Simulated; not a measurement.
VO2 under changes of volume

One of the cells (11.418 Å³/atom); the others are scaled copies at fixed shape and fractional positions:

```
V O
1.0
     6.01500   -1.84650    0.00000
     6.01500    1.84650    0.00000
    -1.78036    0.00000    6.16820
V O
4 8
Direct
  0.09800 0.09800 0.70000
  0.90200 0.90200 0.30000
  0.19500 0.19500 0.27500
  0.80500 0.80500 0.72500
  0.26200 0.26200 0.62700
  0.73800 0.73800 0.37300
  0.06600 0.06600 0.40500
  0.93400 0.93400 0.59500
  0.13700 0.13700 0.00900
  0.86300 0.86300 0.99100
  0.35800 0.35800 0.27100
  0.64200 0.64200 0.72900
```

| Property | Result |
| --- | --- |
| Program | unnamed code |
| Functional | RPBE |
| Potentials or basis | built-in PAW |
| Cutoff | 420 eV (not typed: the program's choice for these potentials) |
| k mesh | 8 × 8 × 5 |
| Occupations | fermi-dirac, width 0.05 eV |
| Spin | collinear spin, ferromagnetic start |
| Starting moments | [2.0, 2.0, 2.0, 2.0, 0.0, 0.0, 0.0, 0.0, 0.0, 0.0, 0.0, 0.0] μB |

```tsv
volume (Å³/atom)	energy over the lowest point (meV/atom)	pressure (GPa)	largest force (eV/Å)
10.733	81.88	24.4	3.981
10.961	51.32	18.6	3.706
11.190	?	?	?
11.418	12.89	8.7	3.208
11.646	3.57	4.5	2.983
11.875	0.00	0.6	2.773
12.103	1.58	-2.8	2.576
```

Task: What does the run at 11.190 Å³/atom give?

Result: Energy over the lowest point 28.56 meV/atom; pressure 13.4 GPa; largest force 3.449 eV/Å.

Worked out: A Birch-Murnaghan fit of order 3 (a polynomial in V^(-2/3)) to the other rows has its minimum at 11.92 Å³/atom with B0 = V·E''(V) = 185 GPa and B' = 4.4 at fixed shape and positions, which overstates the stiffness. It gives 28.52 meV/atom at 11.190 Å³/atom, against the run's 28.56, and -dE/dV = 13.4 GPa, against 13.4.

Energies are extrapolated to zero smearing.

Caveats: the PAW data sets come from PBE, with cores solved anew for the run's functional, which leaves a small shift of forces and pressure; forces of over 1 eV/Å show positions far from the minimum, so gaps and moduli don't describe the material at rest.

Timing: 7 timed runs behind this (RPBE single point; inputs of 12 atoms) took 97 s to 2 min of wall time each (median 1.7 min), on 2 threads of Arm Neoverse V1. Launch command: `dft run input.yaml --threads 2 --pin off --max-ram 5120MiB --backend cpu --events-out ev --progress --plain --runs-dir out`. The hosts were shared, and the program was a development build.
